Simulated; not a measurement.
## One input, then a changed one: LiB

First run: DFT, PBE, PAW with the program's default frozen-core files, scalar-relativistic.

Command: `dft run input.yaml --threads 1 --pin off --max-ram 3072MiB --backend cpu --events-out ev --progress --plain --runs-dir out` It took 2.6 s on 1 thread of Arm Neoverse V1 (shared host), peak memory 0.32 GiB.

```yaml
crystal:
  lattice:
    - [4.009703826, 0.0, 0.0]
    - [-2.004851913, 3.4725053749, 0.0]
    - [0.0, 0.0, 3.09538022]
  atoms:
    - { symbol: Li, position: [0.3333333333, 0.6666666667, 0.25] }
    - { symbol: Li, position: [0.6666666667, 0.3333333333, 0.75] }
    - { symbol: B, position: [0.0, 0.0, 0.1875] }
    - { symbol: B, position: [0.0, 0.0, 0.8125] }
kpoints:
  mp_grid: { grid: [7, 7, 8] }
scf:
  occupations: { method: fermi_dirac, width: 0.05 }
hamiltonian:
  xc: pbe
  pseudopotentials: { kind: paw }
output:
  forces: true
  stress: true
  eigenvalues: true
  efg: { contact_densities: true }
  populations: true
  write_density: true
  write_potential: true
  elf: true
  volumetric_format: npy
```

The cell is Materials Project entry mp-1001835, used as a structure alone.

This run: one bond, the shortest of the undistorted cell, set to 1.161 Å.

It converges in 6 SCF iterations at a pressure of 27.9 GPa, largest force 27.256 eV/Å, cutoff 420 eV.

The input is then changed:

```diff
   occupations: { method: fermi_dirac, width: 0.05 }
+  mixing: { algorithm: anderson, beta: 0.9 }
 hamiltonian:
   volumetric_format: npy
+accuracy: medium
```

Problem. What does the second run give?

Solution. It converges in 6 SCF iterations at a pressure of 27.9 GPa, largest force 27.256 eV/Å, cutoff 420 eV, free energy 0.0 meV/atom against the first run's.
